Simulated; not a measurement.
Set up this calculation, as the native input.

```
Task                : band structure
Functional          : PBEsol
Potentials or basis : all-electron LAPW, scalar-relativistic
Cutoff              : 397 eV (chosen from the basis error)
Basis error allowed : 0.002 eV/atom
k mesh              : 7 × 7 × 7
Occupations         : fermi-dirac, width 0.05 eV
Spin                : no spin polarisation
```

The system is HfPbO3.

```
Pb Hf O
1.0
     4.15548    0.00000    0.00000
     0.00000    4.15548    0.00000
     0.00000    0.00000    4.15548
Pb Hf O
1 1 3
Direct
  0.00000 0.00000 0.00000
  0.50000 0.50000 0.50000
  0.50000 0.50000 0.00000
  0.50000 0.00000 0.50000
  0.00000 0.50000 0.50000
```

The cell comes from a database or a generator and needn't be the stable form of this composition.

One way to write it, as run:

input.yaml

```yaml
crystal:
  lattice:
    - [4.155481, 0.0, 0.0]
    - [0.0, 4.155481, 0.0]
    - [0.0, 0.0, 4.155481]
  atoms:
    - { symbol: Pb, position: [0.0, 0.0, 0.0] }
    - { symbol: Hf, position: [0.5, 0.5, 0.5] }
    - { symbol: O, position: [0.5, 0.5, 0.0] }
    - { symbol: O, position: [0.5, 0.0, 0.5] }
    - { symbol: O, position: [0.0, 0.5, 0.5] }
kpoints:
  mp_grid: { grid: [7, 7, 7] }
  band_path:
    path:
      - [0.0, 0.0, 0.0]
      - [0.0, 0.5, 0.0]
      - [0.5, 0.5, 0.0]
      - [0.0, 0.0, 0.0]
      - [0.5, 0.5, 0.5]
      - [0.0, 0.5, 0.0]
    npoints: 12
scf:
  occupations: { method: fermi_dirac, width: 0.05 }
hamiltonian:
  xc: pbesol
  pseudopotentials: { kind: all_electron, lapw: { basis_error: 0.002 } }
output:
  forces: true
  stress: true
  eigenvalues: true
```

Potentials or basis: all-electron LAPW, scalar-relativistic.

The run is started by

```sh
$ dft run input.yaml --threads 4 --pin off --max-ram 12288MiB --backend cpu --events-out ev --progress --plain --runs-dir out
```

Results of the run:

The pressure is -4.4 GPa. The band gap on the k mesh is 2.62 eV, indirect (least direct gap 2.73 eV) and the band gap along the path is 2.32 eV, indirect (least direct gap 2.36 eV).

Caveat: spin-orbit coupling is left out, which as a rule narrows the gap of such compounds by several tenths of an eV; the mesh misses the band edges, which the band path finds closer together.

Run time: 24 s on 4 threads of AMD EPYC 7R13 Processor (Zen 3), with other jobs on the host, peak memory 0.7 GiB.
